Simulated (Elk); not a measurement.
# Ag: Kohn–Sham core eigenvalues

```
Ag
1.0
     2.92230    0.00000    0.00000
    -1.46115    2.53079    0.00000
     0.00000    0.00000    4.70166
Ag
2
Direct
  0.33333 0.66667 0.25000
  0.66667 0.33333 0.75000
```

Atom numbers follow the list: Ag1, Ag2.

Conventional cell: a = 2.922 Å, b = 2.922 Å, c = 4.702 Å, α = 90.00°, β = 90.00°, γ = 120.00°. Ag (atom 1) has 12 Ag at 2.89 to 2.92 Å as nearest neighbours.

Structure from Materials Project entry mp-10597 (possibly hypothetical), not relaxed further.

These are results of Elk 11.2.3 with local patches, DFT, PBE, all-electron APW+lo, Dirac cores, scalar-relativistic bands, not measurements.

The runs use a Γ-centred 11×11×6 k mesh, Fermi–Dirac smearing of 0.0816 eV, R·Kmax = 8 on the mean sphere radius, lmax = 10, no spin polarisation; no run of a second program bears this one out, and levels, gaps and moments can depend on Elk's basis and start.

Levels are Kohn–Sham eigenvalues in eV below the Fermi level. Cores are solved by the Dirac equation on point nuclei, without Breit or QED terms; the bands are scalar-relativistic. These are initial-state values: measured binding energies are usually larger (except deep s levels of the heaviest atoms), while splittings and shifts carry over better.

**Question.** List the core levels of Ag1.

**Answer.** 1s 25313.3, 2s 3723.8, 2p1/2 3460.3, 2p3/2 3284.9, 3s 680.45, 3p1/2 575.62, 3p3/2 544.67, 3d3/2 359.16, 3d5/2 352.92.

**Question.** What are the spin–orbit splittings of the core shells of Ag1?

**Answer.** 2p 175.4 eV, 3p 31.0 eV, 3d 6.2 eV.

Shifts from these values (positive: deeper below the Fermi level) under changes of the run:

```tsv
change	Ag1 1s (eV)	Ag1 3d5/2 (eV)
volume scaled by 0.9405	+0.14	+0.16
volume scaled by 1.03	-0.07	-0.08
```

Run times: 3 timed runs behind this (inputs of 2 atoms) took 24 to 60 s of wall time each, on one thread of AMD EPYC 9R45 (Zen 5) or Arm Neoverse V1 (where recorded). Launch command: `OMP_NUM_THREADS=1 elk`. Some hosts were shared with other jobs, which can slow a run.
